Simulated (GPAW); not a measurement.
# CoO (Fm-3m) in GPAW: notebook

One crystal, CoO, is run at these levels: PBE+D3(BJ), PBE+D4; tasks: relaxation of cell and atoms.

Program: GPAW 26.7.0. These are calculated values, not measurements. Logs are shortened: lines on timing, memory, paths and dates and some standing lists are left out, and cuts for length are marked. The log counts tension as positive stress, the text compression.

**1. The structure**

The structure is cubic, space group Fm-3m (No. 225). Conventional cell: a = 4.263 Å, b = 4.263 Å, c = 4.263 Å, α = 90.00°, β = 90.00°, γ = 90.00°. Co (site symmetry m-3m) has 6 O at 2.13 Å as nearest neighbours. O (site symmetry m-3m) is surrounded by 6 Co at 2.13 Å.

**2. Relaxation of cell and atoms, PBE+D3(BJ), collinear spin, ferromagnetic start, target pressure 2 GPa, at which the enthalpy is minimised**

run.py reads:

```python
from ase import Atoms
from ase.calculators.mixing import SumCalculator
from ase.filters import FrechetCellFilter
from ase.io import write
from ase.optimize import BFGS
from ase.units import GPa
from dftd3.ase import DFTD3
from gpaw import GPAW, PW

atoms = Atoms(['Co', 'O'],
              cell=[[0.0, 2.1315, 2.1315],
                    [2.1315, 0.0, 2.1315],
                    [2.1315, 2.1315, 0.0]],
              scaled_positions=[[0.0, 0.0, 0.0],
                                [0.5, 0.5, 0.5]],
              pbc=True)
atoms.set_initial_magnetic_moments([2.0, 0.0])

calc = GPAW(mode=PW(800),
            xc='PBE',
            kpts={'size': (11, 11, 11), 'gamma': True},
            occupations={'name': 'fermi-dirac', 'width': 0.05},
            nbands=17,
            convergence={'density': 1e-05, 'forces': 0.0001},
            maxiter=150,
            txt='gpaw.txt')
atoms.calc = SumCalculator([calc, DFTD3(method='pbe', damping='d3bj')])
opt = BFGS(FrechetCellFilter(atoms, scalar_pressure=2 * GPa), trajectory='relax.traj', logfile='-')
done = opt.run(fmax=0.02, steps=60)
calc.write('gs.gpw')
write('result.traj', atoms)
print('Converged:', done)
print('Cell:', atoms.cell.cellpar().round(4))
print('Volume:', round(atoms.get_volume(), 4))
print(atoms.get_scaled_positions().round(5))
```

Potentials or basis: GPAW PAW data sets (gpaw-data 1.2.1), pw.

Launch:

```bash
> OMP_NUM_THREADS=1 python run.py
```

gpaw.txt:

```text
__  _  _
 | _ |_)|_||  |
 |__||  | ||/\| - 26.7.0

Input parameters:
  mode=PW(ecut=800.0),
  convergence={'density': 1e-05, 'forces': 0.0001},
  kpts=MonkhorstPack(size=(11, 11, 11), gamma=True),
  maxiter=150,
  nbands=17,
  occupations=Occupations(name='fermi-dirac', width=0.05),
  xc=XC(name='PBE')

Diagonalizing LCAO Hamiltonian
Converting LCAO to pw mode

              O

       Co

Atoms  # Å, Bohr magnetons
|   | symbol |        x |        y |        z |    initial magnetic moments |
|---|--------|----------|----------|----------|-----------------------------|
| 0 |     Co | 0.000000 | 0.000000 | 0.000000 | ( 0.0000,  0.0000,  2.0000) |
| 1 |      O | 2.131500 | 2.131500 | 2.131500 | ( 0.0000,  0.0000,  0.0000) |

Unit cell  # Å
| periodic |        x |        y |        z |  lengths |    angles |
|----------|----------|----------|----------|----------|-----------|
|      yes | 0.000000 | 2.131500 | 2.131500 | 3.014396 | 60.000000 |
|      yes | 2.131500 | 0.000000 | 2.131500 | 3.014396 | 60.000000 |
|      yes | 2.131500 | 2.131500 | 0.000000 | 3.014396 | 60.000000 |

Number of symmetries: 48
Symmetry operations  # r_c * U_cc + t_c -> r_c
|    | kind |            matrix            |
|----|------|------------------------------|
|  0 |  σ   |  1, 0, 0,  1, 0,-1,  1,-1, 0 |
|  1 |  C2  |  1, 0, 0,  1,-1, 0,  1, 0,-1 |
|  2 |  E   |  1, 0, 0,  0, 1, 0,  0, 0, 1 |
|  3 |  σ   |  1, 0, 0,  0, 0, 1,  0, 1, 0 |
|  4 |  C4  |  1, 0,-1,  1, 0, 0,  1,-1, 0 |
|  5 |  S6  |  1, 0,-1,  1,-1, 0,  1, 0, 0 |
|  6 |  σ   |  1, 0,-1,  0, 1,-1,  0, 0,-1 |
|  7 |  C3  |  1, 0,-1,  0, 0,-1,  0, 1,-1 |
|  8 |  S6  |  1,-1, 0,  1, 0, 0,  1, 0,-1 |
[... 260 lines left out ...]
Atoms  # Å, Bohr magnetons
|   | symbol |         x |        y |        z |    initial magnetic moments |
|---|--------|-----------|----------|----------|-----------------------------|
| 0 |     Co | -0.000000 | 0.000000 | 0.000000 | ( 0.0000,  0.0000,  2.5279) |
| 1 |      O |  2.124578 | 2.124578 | 2.124578 | ( 0.0000,  0.0000,  0.2336) |

Unit cell  # Å
| periodic |         x |         y |         z |  lengths |    angles |
|----------|-----------|-----------|-----------|----------|-----------|
|      yes | -0.000000 |  2.124578 |  2.124578 | 3.004607 | 60.000000 |
|      yes |  2.124578 | -0.000000 |  2.124578 | 3.004607 | 60.000000 |
|      yes |  2.124578 |  2.124578 | -0.000000 | 3.004607 | 60.000000 |

Number of symmetries: 48
Symmetry operations  # r_c * U_cc + t_c -> r_c
|    | kind |            matrix            |
|----|------|------------------------------|
|  0 |  σ   |  1, 0, 0,  1, 0,-1,  1,-1, 0 |
[... 1688 lines left out ...]
|----------|----------|-----------|-----------|----------|-----------|
|      yes | 0.000000 |  2.125740 |  2.125740 | 3.006250 | 60.000000 |
|      yes | 2.125740 | -0.000000 |  2.125740 | 3.006250 | 60.000000 |
|      yes | 2.125740 |  2.125740 | -0.000000 | 3.006250 | 60.000000 |

Number of symmetries: 48
Symmetry operations  # r_c * U_cc + t_c -> r_c
|    | kind |            matrix            |
|----|------|------------------------------|
|  0 |  σ   |  1, 0, 0,  1, 0,-1,  1,-1, 0 |
|  1 |  C2  |  1, 0, 0,  1,-1, 0,  1, 0,-1 |
|  2 |  E   |  1, 0, 0,  0, 1, 0,  0, 0, 1 |
|  3 |  σ   |  1, 0, 0,  0, 0, 1,  0, 1, 0 |
|  4 |  C4  |  1, 0,-1,  1, 0, 0,  1,-1, 0 |
|  5 |  S6  |  1, 0,-1,  1,-1, 0,  1, 0, 0 |
|  6 |  σ   |  1, 0,-1,  0, 1,-1,  0, 0,-1 |
|  7 |  C3  |  1, 0,-1,  0, 0,-1,  0, 1,-1 |
|  8 |  S6  |  1,-1, 0,  1, 0, 0,  1, 0,-1 |
[... 254 lines left out ...]
       Co

Atoms  # Å, Bohr magnetons
|   | symbol |         x |        y |         z |    initial magnetic moments |
|---|--------|-----------|----------|-----------|-----------------------------|
| 0 |     Co | -0.000000 | 0.000000 | -0.000000 | ( 0.0000,  0.0000,  2.5155) |
| 1 |      O |  2.127621 | 2.127621 |  2.127621 | ( 0.0000,  0.0000,  0.2308) |

Unit cell  # Å
| periodic |        x |         y |        z |  lengths |    angles |
|----------|----------|-----------|----------|----------|-----------|
|      yes | 0.000000 |  2.127621 | 2.127621 | 3.008910 | 60.000000 |
|      yes | 2.127621 | -0.000000 | 2.127621 | 3.008910 | 60.000000 |
|      yes | 2.127621 |  2.127621 | 0.000000 | 3.008910 | 60.000000 |
[... 529 lines left out ...]
No gap
No difference between direct/indirect transitions

Stress tensor  # eV/Ang^3
|         x |        y |         z |
|-----------|----------|-----------|
|  0.002106 | 0.000000 | -0.000000 |
|  0.000000 | 0.002106 |  0.000000 |
| -0.000000 | 0.000000 |  0.002106 |

Forces  # eV/Ang
|       x |        y |        z |
|---------|----------|----------|
| 0.00000 |  0.00000 | -0.00000 |  # Co   0
| 0.00000 | -0.00000 | -0.00000 |  # O    1

Interpolating wave functions to new cell

              O

       Co

Atoms  # Å, Bohr magnetons
|   | symbol |         x |        y |         z |    initial magnetic moments |
|---|--------|-----------|----------|-----------|-----------------------------|
| 0 |     Co | -0.000000 | 0.000000 | -0.000000 | ( 0.0000,  0.0000,  2.5189) |
| 1 |      O |  2.126976 | 2.126976 |  2.126976 | ( 0.0000,  0.0000,  0.2315) |

Unit cell  # Å
| periodic |        x |         y |         z |  lengths |    angles |
|----------|----------|-----------|-----------|----------|-----------|
|      yes | 0.000000 |  2.126976 |  2.126976 | 3.007998 | 60.000000 |
|      yes | 2.126976 | -0.000000 |  2.126976 | 3.007998 | 60.000000 |
|      yes | 2.126976 |  2.126976 | -0.000000 | 3.007998 | 60.000000 |

Number of symmetries: 48
Symmetry operations  # r_c * U_cc + t_c -> r_c
|    | kind |            matrix            |
|----|------|------------------------------|
|  0 |  σ   |  1, 0, 0,  1, 0,-1,  1,-1, 0 |
|  1 |  C2  |  1, 0, 0,  1,-1, 0,  1, 0,-1 |
|  2 |  E   |  1, 0, 0,  0, 1, 0,  0, 0, 1 |
|  3 |  σ   |  1, 0, 0,  0, 0, 1,  0, 1, 0 |
|  4 |  C4  |  1, 0,-1,  1, 0, 0,  1,-1, 0 |
|  5 |  S6  |  1, 0,-1,  1,-1, 0,  1, 0, 0 |
|  6 |  σ   |  1, 0,-1,  0, 1,-1,  0, 0,-1 |
|  7 |  C3  |  1, 0,-1,  0, 0,-1,  0, 1,-1 |
|  8 |  S6  |  1,-1, 0,  1, 0, 0,  1, 0,-1 |
[... 173 lines left out ...]
SCF iterations
|iter     | |      energy | eigst |  dens |force |  magmom |
|---------|-|-------------|-------|-------|------|---------|
|iter:   1| |  -14.466883 | -5.05 |       |      |  +2.9168|
|iter:   2| |  -14.466894 | -7.44c| -3.16 |      |  +2.9167|
|iter:   3| |  -14.466967c| -6.23 | -3.20 |      |  +2.9164|
|iter:   4| |  -14.466990c| -7.36 | -3.52 |      |  +2.9162|
|iter:   5| |  -14.466994c| -8.07c| -3.84 |      |  +2.9162|
|iter:   6| |  -14.466997c| -8.34c| -4.00 |      |  +2.9160|
|iter:   7| |  -14.466997c| -8.66c| -4.95 |      |  +2.9159|
|iter:   8| |  -14.466996c| -9.10c| -5.09c|      |  +2.9159|
|iter:   9| |  -14.466996c| -9.66c| -5.67c|-24.29c|  +2.9159|
[... 58 lines left out ...]
Forces  # eV/Ang
|       x |        y |       z |
|---------|----------|---------|
| 0.00000 |  0.00000 | 0.00000 |  # Co   0
| 0.00000 | -0.00000 | 0.00000 |  # O    1

# Writing to gs.gpw (mode='')
```

Run time: 2 min. Hardware: 1 thread of AMD EPYC 9R45 (Zen 5), shared host; peak memory 0.37 GiB.

Results:

```
Free energy                                            : -15.0006 eV
Relaxed volume                                         : 9.62 Å³/atom
Relaxed cell                                           : a = 3.008 Å, b = 3.008 Å, c = 3.008 Å, α = 60.00°, β = 60.00°, γ = 60.00°
Space group after relaxing (to 0.05 Å)                 : Fm-3m (No. 225)
Energy change on relaxing (the enthalpy is what falls) : -1.1 meV/atom
Ionic steps                                            : 11
Pressure after relaxing                                : 2.3 GPa
Band gap on the k mesh                                 : none (metal or under the smearing width)
Net moment                                             : 2.92 μB per cell
Site moments                                           : Co +2.52; O +0.23 μB
Dispersion energy per atom                             : -0.258 eV
```

Step by step:
| step | energy change (eV) | largest force (eV/Å) | pressure (GPa) | volume (Å³) |
| --- | --- | --- | --- | --- |
| 1 | 0.0000 | 0.0000 | -5.53 | 19.37 |
| 2 | 0.0040 | 0.0000 | 35.93 | 19.18 |
| 3 | -0.0010 | 0.0000 | -4.92 | 19.33 |
| 4 | -0.0017 | 0.0000 | -4.10 | 19.31 |
| 5 | 0.0313 | 0.0000 | 88.00 | 19.12 |
| 6 | -0.0020 | 0.0000 | -3.47 | 19.29 |
| 7 | -0.0022 | 0.0000 | -2.76 | 19.28 |
| 8 | -0.0007 | 0.0000 | 13.67 | 19.21 |
| 9 | -0.0024 | 0.0000 | -0.65 | 19.26 |
| 10 | -0.0023 | 0.0000 | 0.78 | 19.25 |
| 11 | -0.0023 | 0.0000 | 2.32 | 19.24 |

Final structure:
```yaml
crystal:
  lattice:
    - [0.00000, 2.12698, 2.12698]
    - [2.12698, 0.00000, 2.12698]
    - [2.12698, 2.12698, 0.00000]
  atoms:
    - { symbol: Co, position: [0.00000, 0.00000, 0.00000] }
    - { symbol: O, position: [0.50000, 0.50000, 0.50000] }
```

Levels at points of the mesh, in eV from the Fermi level:
Spin up:
```csv
k point,band 6,band 7,band 8,band 9,band 10,band 11,band 12,band 13
"(0.00, 0.00, 0.00)",-3.24,-3.10,-3.10,-3.10,0.87,16.78,17.99,17.99
```
Spin down:
| k point | band 3 | band 4 | band 5 | band 6 | band 7 | band 8 | band 9 | band 10 |
| --- | --- | --- | --- | --- | --- | --- | --- | --- |
| (0.00, 0.00, 0.00) | -2.70 | -2.70 | -1.12 | -1.12 | -1.12 | 0.06 | 0.06 | 1.41 |

Caveat: each step starts from the last one's moments, so a moment once lost doesn't come back; the real-space grid changes only in steps as the cell moves; a cell with one magnetic atom can't hold antiferromagnetic order, which such compounds often take; semilocal functionals often make such compounds metallic where correlation or magnetic order opens a gap, which also shifts bond lengths; pairwise dispersion overbinds metals, which lowers pressure and volume. With open d or f shells a metallic result of PBE can be an artefact of self-interaction; +U or a hybrid may open a gap.

**3. Relaxation of cell and atoms, PBE+D4, collinear spin, ferromagnetic start**

run.py, as its differences from that of step 2:

```diff
@@ -5,4 +5,3 @@
 from ase.optimize import BFGS
-from ase.units import GPa
-from dftd3.ase import DFTD3
+from dftd4.ase import DFTD4
 from gpaw import GPAW, PW
@@ -26,4 +25,4 @@
             txt='gpaw.txt')
-atoms.calc = SumCalculator([calc, DFTD3(method='pbe', damping='d3bj')])
-opt = BFGS(FrechetCellFilter(atoms, scalar_pressure=2 * GPa), trajectory='relax.traj', logfile='-')
+atoms.calc = SumCalculator([calc, DFTD4(method='pbe')])
+opt = BFGS(FrechetCellFilter(atoms), trajectory='relax.traj', logfile='-')
 done = opt.run(fmax=0.02, steps=60)
```

Potentials or basis: GPAW PAW data sets (gpaw-data 1.2.1), pw.

Launch:

```bash
> OMP_NUM_THREADS=1 python run.py
```

Run time: 86 s. Hardware: 1 thread of AMD EPYC 9R45 (Zen 5), shared host; peak memory 0.36 GiB.

The run converged. Its results:

- Free energy: -15.0395 eV
- Relaxed volume: 9.42 Å³/atom
- Relaxed cell: a = 2.987 Å, b = 2.987 Å, c = 2.987 Å, α = 60.00°, β = 60.00°, γ = 60.00°
- Space group after relaxing (to 0.05 Å): Fm-3m (No. 225)
- Energy gained by relaxing: 3.1 meV/atom
- Ionic steps: 3
- Pressure after relaxing: 0.1 GPa
- Band gap on the k mesh: none (metal or under the smearing width)
- Net moment: 2.87 μB per cell
- Site moments: Co +2.48; O +0.22 μB
- Dispersion energy per atom: -0.280 eV

Step by step:
```csv
step,energy change (eV),largest force (eV/Å),pressure (GPa),volume (Å³)
1,0.0000,0.0000,-4.54,19.37
2,-0.0026,0.0000,-3.58,19.25
3,-0.0063,0.0000,0.08,18.85
```

Final structure:
```cif
data_structure
_symmetry_space_group_name_H-M 'P 1'
_symmetry_Int_Tables_number 1
_cell_length_a 2.9872
_cell_length_b 2.9872
_cell_length_c 2.9872
_cell_angle_alpha 59.998
_cell_angle_beta 59.998
_cell_angle_gamma 59.998
_cell_volume 18.85
loop_
_atom_site_label
_atom_site_type_symbol
_atom_site_fract_x
_atom_site_fract_y
_atom_site_fract_z
_atom_site_occupancy
Co1 Co 0.00000 0.00000 0.00000 1
O1 O 0.50000 0.50000 0.50000 1
```

Levels at points of the mesh, in eV from the Fermi level:
Spin up:
```tsv
k point	band 7	band 8	band 9	band 10	band 11	band 12
(0.00, 0.00, 0.00)	-3.11	-3.11	-3.11	0.98	16.85	18.15
```
Spin down:
| k point | band 3 | band 4 | band 5 | band 6 | band 7 | band 8 | band 9 | band 10 |
| --- | --- | --- | --- | --- | --- | --- | --- | --- |
| (0.00, 0.00, 0.00) | -2.81 | -2.81 | -1.17 | -1.17 | -1.17 | 0.03 | 0.03 | 1.51 |

Caveat: each step starts from the last one's moments, so a moment once lost doesn't come back; the real-space grid changes only in steps as the cell moves; a cell with one magnetic atom can't hold antiferromagnetic order, which such compounds often take; semilocal functionals often make such compounds metallic where correlation or magnetic order opens a gap, which also shifts bond lengths; pairwise dispersion overbinds metals, which lowers pressure and volume. With open d or f shells a metallic result of PBE can be an artefact of self-interaction; +U or a hybrid may open a gap.
